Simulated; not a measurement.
The following input was run with an electronic-structure code.

```yaml
crystal:
  lattice:
    - [3.17446425, 0.0, 0.0]
    - [0.0, 3.17446425, 0.0]
    - [0.0, 0.0, 3.17446425]
  atoms:
    - { symbol: Hf, position: [0.0, 0.0, 0.0] }
    - { symbol: Ru, position: [0.5, 0.5, 0.5] }
basis:
  ecutwfc: 420
kpoints:
  mp_grid: { grid: [14, 14, 14] }
hamiltonian:
  xc: pbe
scf:
  occupations: { method: gaussian, width: 0.1 }
output:
  forces: true
  stress: true
  eigenvalues: true
  populations: true
```

Launched with
```bash
dft run input.yaml --threads 1 --pin off --max-ram 1331MiB --backend cpu --events-out ev --progress --plain --runs-dir out
```

Level of theory: DFT PBE, scalar-relativistic, plane waves, PAW.

Abridged output:

```
Pseudopotentials: kind: paw
Pseudopotential: Hf, paw, valence charge 26, recommended cutoff 420 eV (normal)
Pseudopotential: Ru, paw, valence charge 16, recommended cutoff 420 eV (normal)
Functional definition: PBE
Crystal: 2 atoms, lattice volume = 31.990 Å³
Basis set: ecut = 420 eV, 619 PW (Γ), exchange–correlation on 48×48×48 points (8 copies of the dense FFT grid, shifted against one another)
Bands: 26, of which v1, the nominal top of the filled ones, is band 21 counted from 1 (20 counted from 0)
Symmetry: 48 space group operations
Space group: Pm-3m (ITA 221), of the structure as read, at distance tolerance 3.2e-5 Å
k-points: 120 of 2744
Initial density: superposition of atomic densities (neutral atoms: chi_scale 0, normalization atom), corrected by the library's trained network
Initial wavefunctions: pseudopotential atomic-orbital guess
Functional: x = pbe(κ = 0.804, μ = 0.21951497), c = pbe(β = 0.06672455)
SCF iter   1: F=—  HF=-21601.488649 eV  |F-HF|=—  |Δ(HF+E_count)|=         —  Δρ=8.80e-3  dr2=4.44e-2  ethr=1.77e-3  ⟨swp⟩=5.1  Hψ=12116  notcnv=0
SCF iter   2: F=—  HF=-21601.484645 eV  |F-HF|=—  |Δ(HF+E_count)|=   4.00e-3  Δρ=4.50e-3  dr2=1.32e-2  ethr=1.06e-4  ⟨swp⟩=1.0  Hψ=4084  notcnv=0
SCF iter   3: F=—  HF=-21601.483018 eV  |F-HF|=—  |Δ(HF+E_count)|=   1.63e-3  Δρ=1.01e-3  dr2=5.50e-4  ethr=3.14e-5  ⟨swp⟩=2.2  Hψ=4111  notcnv=0  defer=5
SCF iter   4: F=—  HF=-21601.482805 eV  |F-HF|=—  |Δ(HF+E_count)|=   2.13e-4  Δρ=6.16e-4  dr2=9.31e-5  ethr=1.31e-6  ⟨swp⟩=2.0  Hψ=5366  notcnv=0  defer=5
SCF iter   5: F=—  HF=-21601.482737 eV  |F-HF|=—  |Δ(HF+E_count)|=   6.77e-5  Δρ=1.89e-4  dr2=7.16e-6  ethr=2.22e-7  ⟨swp⟩=2.2  Hψ=5056  notcnv=0  defer=5
SCF iter   6: F=—  HF=-21601.482737 eV  |F-HF|=—  |Δ(HF+E_count)|=   3.42e-7  Δρ=4.51e-5  dr2=6.94e-7  ethr=1.70e-8  ⟨swp⟩=2.0  Hψ=5281  notcnv=0  defer=5
SCF iter   7: F=-21601.482737 eV  HF=-21601.482737 eV  |F-HF|=3.26e-9  |Δ(HF+E_count)|=   1.08e-7  Δρ=9.99e-6  dr2=1.84e-8  ethr=2.38e-10  ⟨swp⟩=7.3  Hψ=13545  notcnv=0
the search or the solves at the SCF's close seem to have found levels that the self-consistency loop had missed (the run counts 1). By its estimate they hold under 1e-12 electrons; where the run keeps them, the occupations were computed again with them
SCF 1 converged in 7 iterations: F = -21601.482737 eV  dr2 = 1.84e-8
SCF converged after 7 iterations
Free energy (F): -21601.482737 eV
Harris-Foulkes:  -21601.482737 eV  (|F-HF|=3.26e-9)
Internal energy: -21601.479892 eV  (E = F + TS)
E sigma→0 (E₀):  -21601.481314 eV
Entropy (-TS):   -0.002845 eV (-1.422 meV/atom)
Fermi energy:    24.279348 eV
--- Per-component energies (eV) ---
  E_band       = 107.488879
  E_kinetic    = 946.164258
  E_local      = -5880.351793  (includes V_loc(G=0)·N_el)
  E_nonlocal   = -899.201349
  E_hartree    = 2627.485742
  E_xc         = -493.800285
  E_vxc        = -509.536750  (∫ρ·V_xc dr)
  E_paw        = -10390.987268  (= ΣΔE_a)
  E_vpaw       = 1195.448494  (= ΣTr[D̂ρ^β])
  E_aug_tail   = -0.000179  (compensation charges beyond the density's cutoff)
  E_ewald      = -7510.789019
  E_smearing   = -0.002845  (= −TS)
--- Forces (eV/Å), atoms counted from 1 ---
  atom   1  Hf     0.00000000     0.00000000     0.00000000
  atom   2  Ru     0.00000000     0.00000000     0.00000000
--- Stress (GPa, compression-positive) ---
       15.457265       0.000000       0.000000
        0.000000      15.457265       0.000000
        0.000000       0.000000      15.457265
  P = ⅓ Tr σ = 15.4573 GPa (154.573 kbar)
--- Band table (eV; the first three rows and the last of 120) ---
  k-point 0: bands = ["-48.4505", "-37.5805", "-18.4503", "-18.4503", "-18.4503", "-6.1157", "-6.1157", "-6.1157", "12.5072", "12.5072", "12.5072", "12.5240", "12.5240", "12.5240", "12.5343", "16.1385", "18.9072", "18.9072", "22.4634", "22.4634", "22.4634", "26.4230", "26.4230", "30.2436", "30.2436", "30.2436"]
  k-point 1: bands = ["-48.4501", "-37.5797", "-18.4550", "-18.4495", "-18.4495", "-6.1407", "-6.1153", "-6.1153", "12.5055", "12.5079", "12.5079", "12.5213", "12.5243", "12.5243", "12.5332", "16.2581", "18.9642", "18.9990", "22.4507", "22.4507", "22.4967", "26.2818", "26.4709", "29.7095", "29.7095", "30.1630"]
  k-point 2: bands = ["-48.4490", "-37.5774", "-18.4684", "-18.4473", "-18.4473", "-6.2102", "-6.1142", "-6.1142", "12.5008", "12.5094", "12.5094", "12.5140", "12.5257", "12.5257", "12.5303", "16.6069", "19.1329", "19.2582", "22.4183", "22.4183", "22.5925", "25.8858", "26.5912", "28.7284", "28.7284", "29.9371"]
  k-point 119: bands = ["-48.4286", "-37.5209", "-18.5322", "-18.5322", "-18.5322", "-6.5037", "-6.5037", "-6.5037", "12.5035", "12.5035", "12.5035", "12.5036", "12.5401", "12.5401", "12.5401", "21.1203", "21.1203", "21.1203", "22.2782", "22.2782", "22.2782", "24.3538", "24.3538", "30.8827", "30.8827", "31.6455"]
--- Löwdin populations: 2 sites ---
  site symbol q [e]
     0     Hf     25.7628
     1     Ru     16.0903
  spilling = 0.003498 (of n_electrons = 42.000000)
```

The calculation finished and met its thresholds.

Spin–orbit coupling is left out, which can shift energies with elements as heavy as these.

Timing: the PBE single point behind this (2 atoms in its input) needed 12 s (wall time) on one thread (processor not recorded). The program was a development build.
